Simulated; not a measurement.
Crystal: MgZnO2.

```
CELL_PARAMETERS angstrom
3.30570 0.00000 0.00000
-1.65285 2.86282 0.00000
0.00000 0.00000 5.20910
ATOMIC_POSITIONS crystal
Zn 0.66667 0.33333 0.00318
Mg 0.33333 0.66667 0.49674
O 0.66667 0.33333 0.38934
O 0.33333 0.66667 0.88273
```

The cell comes from a database or a generator and needn't be the stable form of this composition.

| Property | Result |
| --- | --- |
| Program | unnamed code |
| Task | single point |
| Functional | PBE |
| Potentials or basis | built-in PAW |
| Cutoff | 420 eV (not typed: the program's choice for these potentials) |
| k mesh | 9 × 9 × 5 |
| Occupations | fermi-dirac, width 0.05 eV |
| Spin | no spin polarisation |

On this cell: pressure -0.7 GPa; largest force 0.033 eV/Å; band gap on the k mesh 1.72 eV, direct.

The same run follows on a disturbed copy (atoms moved at random, drawn with an rms of 0.05 Å):

```
Zn Mg O
1.0
     3.30570    0.00000    0.00000
    -1.65285    2.86282    0.00000
     0.00000    0.00000    5.20910
Zn Mg O
1 1 2
Direct
  0.65189 0.34128 0.00720
  0.31456 0.66566 0.48966
  0.65231 0.32018 0.38855
  0.32921 0.65413 0.88215
```

What changes?

The energy moves by +12.3 meV/atom; pressure -0.2 GPa; largest force 0.671 eV/Å; band gap on the k mesh 1.66 eV, direct.

Forces in eV/Å, atoms in the order of the input:
```
Zn   0.482 -0.356 -0.302
Mg   0.313 -0.327  0.466
O   -0.254  0.329 -0.023
O   -0.541  0.355 -0.140
```

Stress tensor (GPa, compression positive):
```
 0.15 -0.58  1.37
-0.58 -0.06 -1.10
 1.37 -1.10 -0.63
```

Caveats: odd divisions of the mesh miss points on the zone boundary, where band edges often lie, so the gap on the mesh can be too wide.

Time and hardware: of two timed runs behind this (PBE single point; inputs of 4 atoms), the shorter needed 1.9 s of wall time and the longer 4.5 s, on 2 threads of Intel Xeon 6975P-C (Granite Rapids). Launch command: `dft run input.yaml --threads 2 --pin off --max-ram 5120MiB --backend cpu --events-out ev --progress --plain --runs-dir out`. The hosts were shared with other jobs. The program was a development build.
